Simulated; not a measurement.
PbO (Litharge):

```
Pb O
1.0
     3.99000    0.00000    0.00000
     0.00000    3.99000    0.00000
     0.00000    0.00000    5.01000
Pb O
2 2
Direct
  0.50000 0.00000 0.76000
  0.00000 0.50000 0.24000
  0.50000 0.50000 0.00000
  0.00000 0.00000 0.00000
```

Base run:

| Item | Value |
| --- | --- |
| Program | unnamed code |
| Functional | r2SCAN |
| Potentials or basis | all-electron LAPW, scalar-relativistic |
| Cutoff | 294 eV |
| Density cutoff | 1176 eV |
| Basis error allowed | 0.002 eV/atom |
| k mesh | 7 × 7 × 6 |
| Occupations | fermi-dirac, width 0.05 eV |
| Spin | no spin polarisation |

Its results: band gap on the k mesh 1.71 eV, indirect (least direct gap 2.80 eV); pressure -0.3 GPa; largest force 0.400 eV/Å.

**Question.** The run is repeated on the same cell with these changes: functional from r2SCAN to LDA. What comes out?

**Answer.** Band gap on the k mesh 1.38 eV, indirect (least direct gap 2.29 eV); pressure -3.6 GPa; largest force 0.599 eV/Å.

r2SCAN gives the wider gap, since meta-GGAs in the generalised Kohn-Sham scheme recover part of the derivative discontinuity.

Caveats: spin-orbit coupling is left out, which as a rule narrows the gap of such compounds by several tenths of an eV; the mesh misses the band edges, which the band path finds closer together.

Not every run made on this cell is shown here.

Wall times with 4 atoms in the input: LDA band structure, 15 s; r2SCAN band structure, 17 s. They ran on 2 threads of AMD EPYC 9R45 (Zen 5). Launch command: `dft run input.yaml --threads 2 --pin off --max-ram 8192MiB --backend cpu --events-out ev --progress --plain --runs-dir out`. Each time covers all that its run computed. The hosts were shared, so the times are rough. The program was a development build.
